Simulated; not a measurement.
CuPt:

```
CELL_PARAMETERS angstrom
1.36230 0.78652 4.24445
-1.36230 0.78652 4.24445
0.00000 -1.57305 4.24445
ATOMIC_POSITIONS crystal
Pt 0.50000 0.50000 0.50000
Cu 0.00000 0.00000 0.00000
```

The cell comes from a database or a generator and needn't be the stable form of this composition.

* Program: an electronic-structure code
* Task: single point
* Functional: PBE
* Potentials or basis: all-electron LAPW, scalar-relativistic
* Cutoff: 288 eV (chosen from the basis error)
* Basis error allowed: 0.001 eV/atom
* k mesh: 11 × 11 × 11
* Occupations: fermi-dirac, width 0.05 eV
* Spin: no spin polarisation

On this cell: pressure 5.6 GPa; largest force under 0.003 eV/Å; band gap on the k mesh none (metal or under the smearing width).

The same run follows on a disturbed copy (atoms moved at random, drawn with an rms of 0.05 Å):

```
CELL_PARAMETERS angstrom
1.36230 0.78652 4.24445
-1.36230 0.78652 4.24445
0.00000 -1.57305 4.24445
ATOMIC_POSITIONS crystal
Pt 0.50287 0.50280 0.48886
Cu 0.99536 0.98498 0.01210
```

Task: What does the disturbed cell give?

Result: The energy (extrapolated to zero smearing) moves by +2.2 meV/atom; pressure 5.7 GPa; largest force 0.168 eV/Å; band gap on the k mesh none (metal or under the smearing width).

Forces on the atoms (eV/Å):
```
Pt   0.033 -0.133 -0.097
Cu  -0.033  0.133  0.097
```

Stress tensor (GPa, compression positive):
```
5.48 0.01 0.04
0.01 5.52 0.15
0.04 0.15 5.97
```

Run times: of two timed runs behind this (PBE single point; inputs of 2 atoms), the shorter needed 45 s of wall time and the longer 5.5 min, on one thread of Intel Xeon Platinum 8488C (Sapphire Rapids). Launch command: `dft run input.yaml --threads 1 --pin off --max-ram 3072MiB --backend cpu --events-out ev --progress --plain --runs-dir out`. The hosts were shared with other jobs. The program was a development build.
